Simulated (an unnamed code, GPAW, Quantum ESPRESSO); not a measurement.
# Ge2Mo: 3 runs at one level of theory

```xyz
3
Lattice="-1.6601 1.6601 4.0932 1.6601 -1.6601 4.0932 1.6601 1.6601 -4.0932" Properties=species:S:1:pos:R:3 pbc="T T T"
Mo   -0.0233    0.0488    0.0135
Ge   -0.0387   -0.0198    2.7642
Ge    0.0197    0.0135    5.3995
```

The cell comes from a database or a generator and needn't be the stable form of this composition.

Atoms were shifted at random by some hundredths of an Å from the given cell, which wasn't relaxed again for these runs.

Alike in all runs: task single point; functional PBEsol; k mesh 11 × 11 × 11; occupations fermi-dirac, width 0.05 eV; no spin polarisation; no spin-orbit coupling. Pressure is positive in compression and, in plane waves, holds the error of the finite cutoff.

| program and potentials | plane-wave cutoff (eV) | notes | pressure (GPa) | largest force (eV/Å) |
| --- | --- | --- | --- | --- |
| GPAW, PAW data sets generated for this functional | 600 | 7.33 valence electrons an atom on average | ? | ? |
| unnamed code, all-electron LAPW, scalar-relativistic | - | - | -1.81 | 0.438 |
| Quantum ESPRESSO, GBRV 1.5 PBEsol | 612 | 14 valence electrons an atom on average | -2.30 | 0.437 |

Question: Estimate from the other rows what the run with GPAW, PAW data sets generated for this functional gave.

Answer: Pressure -2.03 GPa; largest force 0.447 eV/Å. The other rows, which needn't bracket it: pressure -2.30 to -1.81; largest force 0.437 to 0.438.

Wall-clock times with 3 atoms in the input: PBEsol single point in the unnamed code, 5.3 min on 2 threads of Intel Xeon Platinum 8375C (Ice Lake). The hosts were shared, so the times are rough. The unnamed code was a development build. The version of Quantum ESPRESSO was 7.5.
